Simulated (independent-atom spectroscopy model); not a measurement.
# Data sheet for Na₂CuAs from an independent-atom model

Density 3.723 g/cm³ (from a DFT-relaxed cell); formula mass 184 g/mol; mass fractions Na 24.9 %, Cu 34.4 %, As 40.6 %.

**X-ray optical constants.** Calculated from Henke scattering factors for independent atoms, n = 1 − δ + iβ; rough below about 100 eV and near edges. The attenuation length counts photoabsorption alone, and no critical angle is given where β exceeds 0.3 δ.

| hν (eV) | δ | β | attenuation length (μm) | critical angle (°) |
| --- | --- | --- | --- | --- |
| 91.84 | 1.806e-02 | 3.084e-02 | 0.0348 | – |
| 183.3 | 1.070e-02 | 8.772e-03 | 0.0614 | – |
| 504 | 2.069e-03 | 5.237e-04 | 0.374 | 3.69 |
| 676.8 | 1.131e-03 | 2.029e-04 | 0.719 | 2.73 |
| 1200 | 3.584e-04 | 1.407e-04 | 0.584 | – |
| 2910 | 8.403e-05 | 1.113e-05 | 3.05 | 0.743 |
| 6403.8 | 1.692e-05 | 5.856e-07 | 26.3 | 0.333 |
| 6930.3 | 1.438e-05 | 4.340e-07 | 32.8 | 0.307 |
| 8470 | 9.422e-06 | 2.019e-07 | 57.7 | 0.249 |

The total electron density is 1.02 per Å³.

**Photoelectron survey.** Simulated without chemical shifts from Dirac-Slater cross sections, dipole angular factors and TPP-2M paths; analyser transmission is flat. The TPP-2M gap parameter is set to 0, which shortens the paths if the solid is an insulator. Listed are full shells bound by more than 14 eV, with kinetic energy above 150 eV and area above 1 % of the strongest (a doublet is listed only if both partners pass the cuts on binding and kinetic energy, and then whole if its stronger partner passes 1 %); Auger lines and the 2s levels of N, O and F are left out, and shallow levels are bands in real solids.

Conditions: photon energy 1253.6 eV, 45° between source and analyser.

```csv
binding energy (eV),assignment,relative intensity
30.5,Na 2p,7.6
41.7,As 3d,33.6
63.5,Na 2s,11.6
75.1,Cu 3p3/2,23.7
77.3,Cu 3p1/2,12.3
122.5,Cu 3s,11.5
141.2,As 3p3/2,35.9
146.2,As 3p1/2,18.5
204.7,As 3s,14.9
932.7,Cu 2p3/2,100.0
952.3,Cu 2p1/2,49.4
1070.8,Na 1s,66.1
1096.7,Cu 2s,16.7
```

**Electron mean free paths.** Computed with TPP-2M (inelastic) and free-atom Dirac partial waves (elastic, transport); the effective attenuation length for overlayers is L = λ(1 − 0.738 ω) with albedo ω = λ/(λ + λ_tr). The TPP-2M gap parameter is set to 0, which shortens the paths if the solid is an insulator. Both formulas are extrapolated above 2 keV.

TPP-2M valence count per formula unit: 18; free-electron plasmon energy 17.4 eV.

```csv
energy (eV),inelastic λ (nm),elastic (nm),transport (nm),albedo,attenuation length (nm)
100,0.518,0.539,1.20,0.302,0.403
211,0.747,0.717,1.78,0.295,0.584
500,1.32,1.13,3.97,0.249,1.07
700,1.68,1.37,5.89,0.222,1.41
1000,2.21,1.70,9.30,0.192,1.89
1400,2.87,2.09,14.7,0.163,2.52
1860,3.60,2.50,22.0,0.141,3.22
10000,14.6,8.09,298,0.047,14.1
```

**X-ray fluorescence.** Simulated primary fluorescence of a thick homogeneous sample (Sherman equation, xraylib cascade cross sections); no secondary enhancement or detector response. Only a fixed set of main lines is modelled (Kα, Kβ; from Sc Lℓ, Lη, Lα, Lβ1-4,6,15, Lγ1-3; from Gd Mα and Mβ, which are rough), and Siegbahn partners within 80 eV are merged at their weighted mean. Lines under 1 keV or 0.3 % are left out.

Conditions: 20.216 keV photons, incidence 45°, take-off 45° from the surface.

| energy (keV) | assignment | relative intensity | depth (μm) |
| --- | --- | --- | --- |
| 8.041 | Cu Kα1,2 | 67.2 | 22 |
| 8.905 | Cu Kβ1,3 | 10.7 | 26 |
| 10.532 | As Kα1,2 | 100.0 | 17 |
| 11.724 | As Kβ1,3 | 17.8 | 20 |
| 11.864 | As Kβ2 | 0.67 | 21 |

The depth is the 1/e sampling depth of each line in this geometry.
